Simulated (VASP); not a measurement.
Crystal: TePd.

```xyz
4
Lattice="4.1521 0.0000 0.0000 -2.0760 3.5958 0.0000 0.0000 0.0000 5.6719" Properties=species:S:1:pos:R:3 pbc="T T T"
Te    2.0761    1.1986    4.2539
Te    0.0000    2.3972    1.4180
Pd    0.0000    0.0000    2.8359
Pd    0.0000    0.0000    0.0000
```

| Property | Result |
| --- | --- |
| Program | VASP 6.6.1 |
| Task | relaxation of cell and atoms |
| Functional | r2SCAN |
| Potentials or basis | VASP PAW PBE potentials, release 64 (Te, Pd) |
| Cutoff | 600 eV |
| k mesh | 6 × 6 × 4 |
| Occupations | fermi-dirac, width 0.05 eV |
| Spin | no spin polarisation |

At the start: pressure 2.9 GPa; volume 21.17 Å³/atom.

Task: Where does the relaxation end?

Result: Over 5 steps the energy falls by 5.0 meV/atom and the volume is 21.74 Å³/atom (+2.7 %); space group P6_3/mmc (No. 194, to 0.05 Å).

Step by step:
```tsv
step	energy change (eV)	largest force (eV/Å)	pressure (GPa)	volume (Å³)
1	0.0000	0.0000	2.93	84.68
2	0.0037	0.0000	-2.84	89.52
3	-0.0199	0.0000	-0.01	86.94
4	-0.0201	0.0000	-0.01	86.94
5	-0.0202	0.0000	0.00	86.94
```

Final structure:
```
Te Pd
1.0
     4.18205    0.00000    0.00000
    -2.09103    3.62176    0.00000
     0.00000    0.00000    5.74026
Te Pd
2 2
Direct
  0.66667 0.33333 0.75000
  0.33333 0.66667 0.25000
  0.00000 0.00000 0.50000
  0.00000 0.00000 0.00000
```

Caveat: the PAW data sets were made with another functional, which shifts forces and pressure a little.

Run time: the r2SCAN cell relaxation behind this (4 atoms in its input) needed 3 min of wall time on 2 MPI ranks of Intel Xeon 6975P-C (Granite Rapids). Launch command: `mpirun -np 2 vasp_std > vasp.out`. The host was shared, so the time is rough.
